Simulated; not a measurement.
CaZnSiH₂O₅: field gradients at two levels of theory

Cell: a Materials Project structure (computed, not necessarily an observed phase).

Space group Cc (No. 9); a = 5.1660, b = 16.1007, c = 5.4740 Å, β = 103.28°.

```
site  Wyckoff  site symmetry       x       y       z
  Ca       4a              1  0.1483  0.0718  0.8556
  Zn       4a              1  0.4918  0.7497  0.4968
  Si       4a              1  0.4834  0.8622  0.9766
  H7       4a              1  0.8448  0.9171  0.7732
  H9       4a              1  0.6758  0.9880  0.5986
 O11       4a              1  0.8546  0.9585  0.6394
 O13       4a              1  0.8116  0.1433  0.5431
 O15       4a              1  0.3571  0.7934  0.1486
 O17       4a              1  0.3662  0.8413  0.6780
 O19       4a              1  0.3937  0.0452  0.5500
```

One atom of each set is listed; the run and its k-mesh use a cell of 20 atoms with edges of 8.45, 8.45, 5.47 Å.

First run. Method: Kohn–Sham DFT, PBE, plane waves and PAW, scalar-relativistic, 420 eV cutoff, Γ-centred 5×5×4 k-points, Fermi–Dirac smearing 0.02 eV.

| site | V_zz (10²¹ V/m²) | η |
| --- | --- | --- |
| Ca | -1.50 | 0.73 |
| Zn | -3.57 | 0.37 |
| Si | 1.36 | 0.96 |
| H7 | 2.93 | 0.13 |
| H9 | 2.38 | 0.14 |
| O11 | -11.76 | 0.83 |
| O13 | 4.77 | 0.57 |
| O15 | -7.12 | 0.47 |
| O17 | 6.01 | 0.73 |
| O19 | 4.65 | 0.51 |

Second run. The same atoms and settings, except that the functional is r2SCAN and the cutoff is 500 eV.

Question: Given the first result, estimate the second.

Answer: 

```csv
site,V_zz,η,change of V_zz
Ca,-1.55,0.79,-0.05
Zn,-3.62,0.38,-0.05
Si,1.38,0.96,+0.02
H7,2.83,0.14,-0.10
H9,2.28,0.15,-0.10
O11,-12.10,0.84,-0.34
O13,4.64,0.54,-0.13
O15,-6.87,0.51,+0.25
O17,5.82,0.70,-0.19
O19,4.61,0.51,-0.04
```

The largest change of V_zz is on O11, from -11.76 to -12.10. In per cent, |V_zz| changes by +4 on Ca, +1 on Zn, +1 on Si, -4 to -3 on H, -3 to +3 on O (all sites that start above 0.5).

The lattice is static: at room temperature water may turn and average the couplings of its hydrogen.
For the second run: At this cell the r2SCAN pressure is -5 GPa, so with r2SCAN the cell would shrink if it were relaxed. The entry's cell may itself be off. The largest force is 0.5 eV/Å, so the atoms aren't at the calculated equilibrium and relaxing them would move these values. With these PAW files V_zz is typically within 2 to 3 % of all-electron values, but misses above 10 % occur on Zn.

Time and hardware: of two timed runs behind this (inputs of 20 atoms), the shorter took 65 s of wall time and the longer 1.9 min, on one thread of Intel Xeon Platinum 8488C (Sapphire Rapids). Launch command: `dft run input.yaml --threads 1 --pin off --max-ram 2560MiB --backend cpu --events-out ev --progress --plain --runs-dir out`. The hosts were shared with other jobs. The program was a development build.
